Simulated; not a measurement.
# TiNCl (Pmmn): further runs

The runs below take TiNCl through relaxation of cell and atoms, with LDA, PBE, PBEsol, r2SCAN.

Everything below comes from runs of the program. Logs are shortened: lines on timing, memory, paths and dates and some standing lists are left out, and cuts for length are marked.

## (1) The structure

The structure is orthorhombic, space group Pmmn (No. 59). Conventional cell: a = 3.258 Å, b = 3.937 Å, c = 7.803 Å, α = 90.00°, β = 90.00°, γ = 90.00°. Around Ti (site symmetry mm2) lie 4 N at 2.01 Å. Cl (site symmetry mm2) has 2 Ti at 2.42 Å as nearest neighbours. Around N (site symmetry mm2) lie 4 Ti at 2.01 Å.

## (2) Relaxation of cell and atoms, LDA

input.yaml

```yaml
crystal:
  lattice:
    - [3.258, 0.0, 0.0]
    - [0.0, 3.937, 0.0]
    - [0.0, 0.0, 7.803]
  atoms:
    - { symbol: Ti, position: [0.5, 0.0, 0.9] }
    - { symbol: Ti, position: [0.0, 0.5, 0.1] }
    - { symbol: Cl, position: [0.0, 0.0, 0.67] }
    - { symbol: Cl, position: [0.5, 0.5, 0.33] }
    - { symbol: "N", position: [0.0, 0.0, 0.05] }
    - { symbol: "N", position: [0.5, 0.5, 0.95] }
hamiltonian:
  xc: lda
  pseudopotentials: { kind: paw }
kpoints:
  mp_grid: { grid: [8, 7, 4] }
scf:
  occupations: { method: fermi_dirac, width: 0.05 }
output:
  forces: true
  stress: true
  eigenvalues: true
relax:
  f_tol: 0.01
  max_steps: 40
  cell: { stress_tol: 0.05 }
```

Potentials or basis: built-in PAW.

Run with:

```bash
> dft run input.yaml --threads 2 --pin off --max-ram 5632MiB --backend cpu --events-out ev --progress --plain --runs-dir out
```

Standard output:

```text
Warning: RAYON_NUM_THREADS=2 ignored (pool sized by the plan → 2); use --threads N
Engine: dft, x86_64-unknown-linux-gnu
Pseudopotentials: kind: paw
Pseudopotential: Ti, paw, valence charge 12, recommended cutoff 420 eV (normal), Ti.paw
Pseudopotential: Cl, paw, valence charge 7, recommended cutoff 420 eV (normal), Cl.paw
Pseudopotential: N, paw, valence charge 5, recommended cutoff 420 eV (normal), N.paw
Functional definition: SPW92
  exchange = slater_x
  correlation = pw_c
Crystal: 6 atoms, lattice volume = 100.087 Å³
Basis set: ecut = 420 eV, 1977 PW (Γ)
Bands: 30, of which v1, the nominal top of the filled ones, is band 24 counted from 1 (23 counted from 0)
Symmetry: 8 space group operations
Space group: Pmmn (ITA 59), of the structure as read, at distance tolerance 4.6e-5 Å
k-points: 60 of 224
Non-local potential: Ti, projectors of the file, l = 0: 3, l = 1: 2, l = 2: 3, l = 3: 1
Non-local potential: Cl, projectors of the file, l = 0: 2, l = 1: 2, l = 2: 2
Non-local potential: N, projectors of the file, l = 0: 2, l = 1: 2, l = 2: 1
PAW form: soft (Blöchl's): semilocal exchange-correlation on the pseudo side does not see the compensation charge
PAW frozen core: Ti, regenerated for the run's functional, and the local potential with it (the file was generated under x = pbe(κ = 0.804, μ = 0.2195149727645171), c = pbe(β = 0.06672455060314922))
PAW frozen core: Cl, regenerated for the run's functional, and the local potential with it (the file was generated under x = pbe(κ = 0.804, μ = 0.2195149727645171), c = pbe(β = 0.06672455060314922))
PAW frozen core: N, regenerated for the run's functional, and the local potential with it (the file was generated under x = pbe(κ = 0.804, μ = 0.2195149727645171), c = pbe(β = 0.06672455060314922))
PAW one-centre angular grid: Ti, 590 points (default); XC on 64 Gauss nodes
PAW one-centre angular grid: Cl, 110 points (default); XC on 64 Gauss nodes
PAW one-centre angular grid: N, 110 points (default); XC on 64 Gauss nodes
Initial density: superposition of atomic densities (neutral atoms: chi_scale 0, normalization atom), corrected by the library's trained network
Initial wavefunctions: pseudopotential atomic-orbital guess
Functional: x = slater, c = lda
SCF iter   1: F=—  HF=-7746.359234 eV  |F-HF|=—  |Δ(HF+E_count)|=         —  Δρ=9.79e-3  dr2=1.26e-1  ethr=1.77e-3  ⟨swp⟩=6.0  Hψ=7776  notcnv=0
preconditioner: auto → Resta (q_TF=auto, 2.414 Å⁻¹)  ε∞=8.1  [insulator: Δε(μ)=0.439 eV  Ē_g=7.877 eV  σ=0.050 eV  W_gap=0.98  n_scr=20 (ndim 8)  ℏωp=21.0 eV  f_vac=0.109  D(μ)=0.02/eV (n_scr^D=0)  ε∞_Penn≈8.1]
SCF iter   2: F=—  HF=-7746.339715 eV  |F-HF|=—  |Δ(HF+E_count)|=   1.95e-2  Δρ=6.14e-3  dr2=3.22e-2  ethr=2.62e-4  ⟨swp⟩=2.7  Hψ=3376  notcnv=0  defer=37
SCF iter   3: F=—  HF=-7746.334584 eV  |F-HF|=—  |Δ(HF+E_count)|=   5.13e-3  Δρ=2.97e-3  dr2=8.93e-3  ethr=6.72e-5  ⟨swp⟩=2.1  Hψ=2859  notcnv=0  defer=37
SCF iter   4: F=—  HF=-7746.333195 eV  |F-HF|=—  |Δ(HF+E_count)|=   1.39e-3  Δρ=1.30e-3  dr2=2.05e-3  ethr=1.86e-5  ⟨swp⟩=1.0  Hψ=1777  notcnv=0  defer=37
SCF iter   5: F=—  HF=-7746.332820 eV  |F-HF|=—  |Δ(HF+E_count)|=   3.75e-4  Δρ=3.45e-4  dr2=1.52e-4  ethr=4.28e-6  ⟨swp⟩=2.4  Hψ=2459  notcnv=0  defer=37
SCF iter   6: F=—  HF=-7746.332805 eV  |F-HF|=—  |Δ(HF+E_count)|=   1.44e-5  Δρ=6.67e-5  dr2=8.35e-6  ethr=3.17e-7  ⟨swp⟩=2.4  Hψ=2645  notcnv=0  defer=37
SCF iter   7: F=—  HF=-7746.332808 eV  |F-HF|=—  |Δ(HF+E_count)|=   3.27e-6  Δρ=1.34e-5  dr2=4.36e-7  ethr=1.74e-8  ⟨swp⟩=2.0  Hψ=2466  notcnv=0  defer=37
SCF iter   8: F=-7746.332809 eV  HF=-7746.332809 eV  |F-HF|=2.76e-10  |Δ(HF+E_count)|=   6.78e-8  Δρ=3.38e-6  dr2=1.68e-8  ethr=2.08e-10  ⟨swp⟩=7.3  Hψ=6949  notcnv=0
SCF 1 converged in 8 iterations: F = -7746.332809 eV  dr2 = 1.68e-8
relax step   1: F+E_penalty+E_count = -7746.33280857 eV  Δ(F+E_penalty+E_count) = +0.000e0 eV  max|allowed force component| = 8.038e-1 eV/Å  Δτ_max = 0.0000 Å  P = -5.124 GPa  Ω = 100.087 Å³  (8 SCF iters, dr2 threshold 1.00e-7 eV, accepted)
Crystal: 6 atoms, lattice volume = 95.408 Å³
Basis set: ecut = 420 eV, 1891 PW (Γ)
Initial density: handed on by an earlier stage of this run
Initial wavefunctions: those handed on with the density
iter 1 solved again at ethr=7.51e-4 eV; its pass at ethr=3.10e-3 eV (dr2=3.60e-1 eV) is discarded
SCF iter   1: F=—  HF=-7746.484382 eV  |F-HF|=—  |Δ(HF+E_count)|=         —  Δρ=9.99e-3  dr2=3.64e-1  ethr=7.51e-4  ⟨swp⟩=1.0  Hψ=10497  notcnv=0
[... 52 lines left out ...]
SCF iter   6: F=-7746.415847 eV  HF=-7746.415847 eV  |F-HF|=1.64e-11  |Δ(HF+E_count)|=  1.18e-10  Δρ=1.86e-7  dr2=5.92e-11  ethr=1.00e-12  ⟨swp⟩=3.0  Hψ=7217  notcnv=0
SCF 6 converged in 6 iterations: F = -7746.415847 eV  dr2 = 5.92e-11
relax step   6: F+E_penalty+E_count = -7746.41584715 eV  Δ(F+E_penalty+E_count) = +6.380e-3 eV  max|allowed force component| = 6.425e-3 eV/Å  Δτ_max = 0.0000 Å  P = -0.112 GPa  Ω = 94.919 Å³  stress off target by 1.36e-1 GPa  SCF on the basis re-selected at this cell (its energy is not comparable with the rows above)  (6 SCF iters)
basis re-selected at this cell: Δ(F+E_penalty+E_count) = +6.380e-3 eV, ΔP = -0.106 GPa vs the last step (what re-selecting the basis moved, of the pressure what is left beyond the Pulay correction that the steps carried, after the strain that the cell walked since its last selection, with what the two solves' SCF thresholds leave and, on support functions, any second-order correction that the steps lacked; it is no measure of the basis error at this ecutwfc). This SCF's stress stands 1.36e-1 GPa from its target on what of the cell is left free (relax.cell.stress_tol is 5.00e-2 GPa) and its largest allowed force component is 6.42e-3 eV/Å (relax.f_tol is 1.00e-2 eV/Å): not within both, so this SCF does not close the relaxation
Crystal: 6 atoms, lattice volume = 94.606 Å³
Basis set: ecut = 420 eV, 1879 PW (Γ)
iter 1 solved again at ethr=3.56e-6 eV; its pass at ethr=3.10e-3 eV (dr2=1.71e-3 eV) is discarded
SCF iter   1: F=—  HF=-7746.416863 eV  |F-HF|=—  |Δ(HF+E_count)|=         —  Δρ=6.18e-4  dr2=1.71e-3  ethr=3.56e-6  ⟨swp⟩=2.5  Hψ=9835  notcnv=0
preconditioner: auto → Resta (q_TF=auto, 2.437 Å⁻¹)  ε∞=8.0  [insulator: Δε(μ)=0.492 eV  Ē_g=8.178 eV  σ=0.050 eV  W_gap=0.99  n_scr=20 (ndim 8)  ℏωp=21.6 eV  f_vac=0.064  D(μ)=0.01/eV (n_scr^D=0)  ε∞_Penn≈8.0]
SCF iter   2: F=—  HF=-7746.416591 eV  |F-HF|=—  |Δ(HF+E_count)|=   2.72e-4  Δρ=2.86e-4  dr2=3.21e-4  ethr=3.56e-6  ⟨swp⟩=2.1  Hψ=2157  notcnv=0
SCF iter   3: F=—  HF=-7746.416522 eV  |F-HF|=—  |Δ(HF+E_count)|=   6.87e-5  Δρ=2.13e-4  dr2=9.18e-5  ethr=6.68e-7  ⟨swp⟩=2.0  Hψ=2396  notcnv=0
SCF iter   4: F=—  HF=-7746.416507 eV  |F-HF|=—  |Δ(HF+E_count)|=   1.49e-5  Δρ=1.58e-4  dr2=3.46e-5  ethr=1.91e-7  ⟨swp⟩=2.0  Hψ=2623  notcnv=0
SCF iter   5: F=—  HF=-7746.416496 eV  |F-HF|=—  |Δ(HF+E_count)|=   1.08e-5  Δρ=3.98e-5  dr2=1.50e-6  ethr=7.21e-8  ⟨swp⟩=2.0  Hψ=2419  notcnv=0
SCF iter   6: F=—  HF=-7746.416497 eV  |F-HF|=—  |Δ(HF+E_count)|=   1.64e-7  Δρ=1.16e-5  dr2=1.11e-7  ethr=3.13e-9  ⟨swp⟩=2.0  Hψ=2612  notcnv=0
SCF iter   7: F=-7746.416497 eV  HF=-7746.416497 eV  |F-HF|=1.56e-8  |Δ(HF+E_count)|=   3.37e-8  Δρ=4.29e-6  dr2=1.95e-8  ethr=9.69e-11  ⟨swp⟩=4.2  Hψ=5944  notcnv=0
SCF 7 converged in 7 iterations: F = -7746.416497 eV  dr2 = 1.95e-8
relax step   7: F+E_penalty+E_count = -7746.41649663 eV  Δ(F+E_penalty+E_count) = -6.495e-4 eV  max|allowed force component| = 2.478e-3 eV/Å  Δτ_max = 0.0065 Å  P = +0.002 GPa  Ω = 94.606 Å³  energy of the carried Pulay correction = +5.198e-4 eV  (7 SCF iters, dr2 threshold 4.65e-8 eV, accepted)
iter 1 solved again at ethr=3.81e-8 eV; its pass at ethr=3.10e-3 eV (dr2=1.83e-5 eV) is discarded
SCF iter   1: F=—  HF=-7746.416022 eV  |F-HF|=—  |Δ(HF+E_count)|=         —  Δρ=1.73e-5  dr2=9.10e-8  ethr=3.81e-8  ⟨swp⟩=3.8  Hψ=13096  notcnv=0
preconditioner: auto → Resta (q_TF=auto, 2.437 Å⁻¹)  ε∞=8.0  [insulator: Δε(μ)=0.486 eV  Ē_g=8.189 eV  σ=0.050 eV  W_gap=0.98  n_scr=20 (ndim 8)  ℏωp=21.6 eV  f_vac=0.065  D(μ)=0.01/eV (n_scr^D=0)  ε∞_Penn≈8.0]
SCF iter   2: F=—  HF=-7746.416019 eV  |F-HF|=—  |Δ(HF+E_count)|=   3.80e-6  Δρ=9.18e-6  dr2=3.69e-8  ethr=1.90e-10  ⟨swp⟩=2.0  Hψ=2757  notcnv=0
SCF iter   3: F=—  HF=-7746.416019 eV  |F-HF|=—  |Δ(HF+E_count)|=  9.79e-10  Δρ=5.27e-6  dr2=4.58e-9  ethr=7.68e-11  ⟨swp⟩=2.0  Hψ=2532  notcnv=0
SCF iter   4: F=—  HF=-7746.416019 eV  |F-HF|=—  |Δ(HF+E_count)|=   2.95e-9  Δρ=1.41e-6  dr2=4.36e-10  ethr=9.54e-12  ⟨swp⟩=2.1  Hψ=2406  notcnv=0
SCF iter   5: F=-7746.416019 eV  HF=-7746.416019 eV  |F-HF|=3.27e-11  |Δ(HF+E_count)|=  2.55e-10  Δρ=2.15e-7  dr2=4.65e-11  ethr=1.00e-12  ⟨swp⟩=3.1  Hψ=6829  notcnv=0
SCF 8 converged in 5 iterations: F = -7746.416019 eV  dr2 = 4.65e-11
relax step   8: F+E_penalty+E_count = -7746.41601856 eV  Δ(F+E_penalty+E_count) = +4.781e-4 eV  max|allowed force component| = 2.540e-3 eV/Å  Δτ_max = 0.0000 Å  P = -0.003 GPa  Ω = 94.606 Å³  stress off target by 1.09e-2 GPa  SCF on the basis re-selected at this cell (its energy is not comparable with the rows above)  (5 SCF iters)
basis re-selected at this cell: Δ(F+E_penalty+E_count) = +4.781e-4 eV, ΔP = -0.005 GPa vs the last step (what re-selecting the basis moved, of the pressure what is left beyond the Pulay correction that the steps carried, after the strain that the cell walked since its last selection, with what the two solves' SCF thresholds leave and, on support functions, any second-order correction that the steps lacked; it is no measure of the basis error at this ecutwfc). This SCF's stress stands 1.09e-2 GPa from its target on what of the cell is left free (relax.cell.stress_tol is 5.00e-2 GPa) and its largest allowed force component is 2.54e-3 eV/Å (relax.f_tol is 1.00e-2 eV/Å): within both
SCF converged after 5 iterations
Free energy (F): -7746.416019 eV
Harris-Foulkes:  -7746.416019 eV  (|F-HF|=3.27e-11)
Internal energy: -7746.415858 eV  (E = F + TS)
E sigma→0 (E₀):  -7746.415938 eV
Entropy (-TS):   -0.000161 eV (-0.027 meV/atom)
Fermi energy:    7.301133 eV
--- Per-component energies (eV) ---
  E_band       = -477.274254
  E_kinetic    = 1132.218657
  E_local      = -4781.181439  (includes V_loc(G=0)·N_el)
  E_nonlocal   = 171.437876
  E_hartree    = 2008.356576
  E_xc         = -526.973267
  E_vxc        = -641.937553  (∫ρ·V_xc dr)
  E_paw        = -3481.138804  (= ΣΔE_a)
  E_vpaw       = -374.525439  (= ΣTr[D̂ρ^β])
  E_aug_tail   = 0.000651  (compensation charges beyond the density's cutoff)
  E_ewald      = -2270.329080
  E_core_change = 1.192972  (= ΣΔE_core)
  E_smearing   = -0.000161  (= −TS)
  E_closure    = -0.000000  (closes the sum)
  Σ components = -7746.416019   (vs F -7746.416019, Δ=0.00e0)
--- Forces (eV/Å), atoms counted from 1 ---
  atom   1  Ti    -0.00000000     0.00000000     0.00253956
  atom   2  Ti     0.00000000    -0.00000000    -0.00253956
  atom   3  Cl     0.00000000     0.00000000    -0.00247105
  atom   4  Cl    -0.00000000     0.00000000     0.00247105
  atom   5  N     -0.00000000     0.00000000     0.00097625
  atom   6  N      0.00000000     0.00000000    -0.00097625
  max |Σ_I F_I| component: 3.25e-19 eV/Å
--- Stress (GPa, compression-positive) ---
        0.007396       0.000000      -0.000000
        0.000000      -0.004183       0.000000
       -0.000000       0.000000      -0.010927
  P = ⅓ Tr σ = -0.0026 GPa (-0.026 kbar)
--- Band table (eV; the first three rows and the last of 60) ---
  k-point 0: bands = ["-49.5841", "-49.4919", "-26.2845", "-26.2771", "-26.1357", "-26.0979", "-25.9786", "-25.9538", "-8.4370", "-7.7122", "-7.1207", "-6.1432", "1.8747", "2.4907", "2.5477", "2.8961", "4.0028", "4.1859", "4.3318", "4.7613", "5.1440", "5.3128", "6.2444", "7.0581", "7.5441", "8.8421", "9.2237", "9.3486", "9.4305", "9.9835"]
  k-point 1: bands = ["-49.5841", "-49.4919", "-26.2845", "-26.2770", "-26.1357", "-26.0980", "-25.9786", "-25.9538", "-8.3680", "-7.8707", "-7.0228", "-6.1463", "1.6731", "2.4908", "2.8667", "2.9015", "3.9620", "4.2216", "4.2945", "4.8109", "5.0843", "5.2528", "6.1585", "7.0582", "7.5442", "8.8363", "9.1458", "9.3354", "9.4303", "10.0518"]
  k-point 2: bands = ["-49.5841", "-49.4919", "-26.2845", "-26.2770", "-26.1357", "-26.0980", "-25.9786", "-25.9538", "-8.2327", "-8.0733", "-6.9470", "-6.1497", "1.5420", "2.4908", "2.9070", "3.1336", "3.9245", "4.2632", "4.3383", "4.7581", "4.8547", "5.3798", "6.0509", "7.0580", "7.5443", "8.8300", "9.0775", "9.3286", "9.4300", "10.1102"]
  k-point 59: bands = ["-49.5202", "-49.5202", "-26.4170", "-26.4170", "-26.1483", "-26.1483", "-26.0008", "-26.0008", "-7.3025", "-7.3025", "-5.8343", "-5.8343", "1.2839", "1.2839", "2.4980", "2.4980", "3.4697", "3.4697", "3.6915", "3.6915", "4.5388", "4.5388", "5.0542", "5.0542", "9.0939", "9.0939", "9.2200", "9.2200", "10.0714", "10.0714"]
--- Relaxed structure (6 steps of the walk, 6 accepted, 2 SCFs on fresh bases) ---
  F+E_penalty+E_count = -7746.41601856 eV   max|allowed force component| = 2.540e-3 eV/Å   (the final SCF, on the basis selected at the relaxed cell)
  cell:  # Å, volume = 94.6058 Å³
    - [3.2068477041041623, -1.2163018701090199e-33, -1.818094491798544e-33]
    - [-1.4697914249905496e-33, 3.888619556092578, 5.0013735989261765e-34]
    - [-4.0307309960790276e-33, 9.912552245979414e-34, 7.586539843443502]
  atoms:
    - { symbol: Ti, position: [0.49999999999999994, 0.0, 0.9002197917622744] }
    - { symbol: Ti, position: [2.389133938936395e-34, 0.49999999999999994, 0.09978020823772557] }
    - { symbol: Cl, position: [-6.256120756320329e-34, 2.1382117680737565e-50, 0.6622343083076012] }
    - { symbol: Cl, position: [0.49999999999999994, 0.49999999999999994, 0.3377656916923986] }
    - { symbol: N, position: [2.610835155818789e-34, 0.0, 0.05052353530710588] }
    - { symbol: N, position: [0.49999999999999994, 0.49999999999999994, 0.949476464692894] }
```

Wall time 2.1 min (2 threads of Intel Xeon at 2.50GHz (Skylake/Cascade Lake), shared host); peak memory 0.48 GiB.

Results:

* Free energy: -7746.4160 eV
* Relaxed volume: 15.77 Å³/atom
* Relaxed cell: a = 3.207 Å, b = 3.889 Å, c = 7.587 Å, α = 90.00°, β = 90.00°, γ = 90.00°
* Space group after relaxing (to 0.05 Å): Pmmn (No. 59)
* Energy gained by relaxing: 13.9 meV/atom
* Ionic steps: 8
* Pressure after relaxing: 0.0 GPa
* Band gap on the k mesh: 0.49 eV, direct

Forces on the atoms (eV/Å):
```
Ti   0.000  0.000  0.003
Ti   0.000  0.000 -0.003
Cl   0.000  0.000 -0.002
Cl   0.000  0.000  0.002
N    0.000  0.000  0.001
N    0.000  0.000 -0.001
```

The path:
```
step  energy change (eV)  largest force (eV/Å)  volume (Å³)
   1              0.0000                0.8038       100.09
   2             -0.0811                0.2326        95.41
   3             -0.0879                0.0887        94.96
   4             -0.0894                0.0388        94.77
   5             -0.0894                0.0065        94.92
   6             -0.0830                0.0064        94.92
   7             -0.0837                0.0025        94.61
   8             -0.0832                0.0025        94.61
```

Final structure:
```
Ti Cl N
1.0
     3.20685    0.00000    0.00000
     0.00000    3.88862    0.00000
     0.00000    0.00000    7.58654
Ti Cl N
2 2 2
Direct
  0.50000 0.00000 0.90022
  0.00000 0.50000 0.09978
  0.00000 0.00000 0.66223
  0.50000 0.50000 0.33777
  0.00000 0.00000 0.05052
  0.50000 0.50000 0.94948
```

Caveat: odd divisions of the mesh miss points on the zone boundary, where band edges often lie, so the gap on the mesh can be too wide; the plane-wave basis is chosen anew once the cell has moved, so the energies of steps on either side of that aren't comparable; the PAW data sets come from PBE, with cores solved anew for the run's functional, which leaves a small shift of forces and pressure. Zero-point motion and thermal expansion aren't in these numbers.

(Part 1 of 3 ends here.)
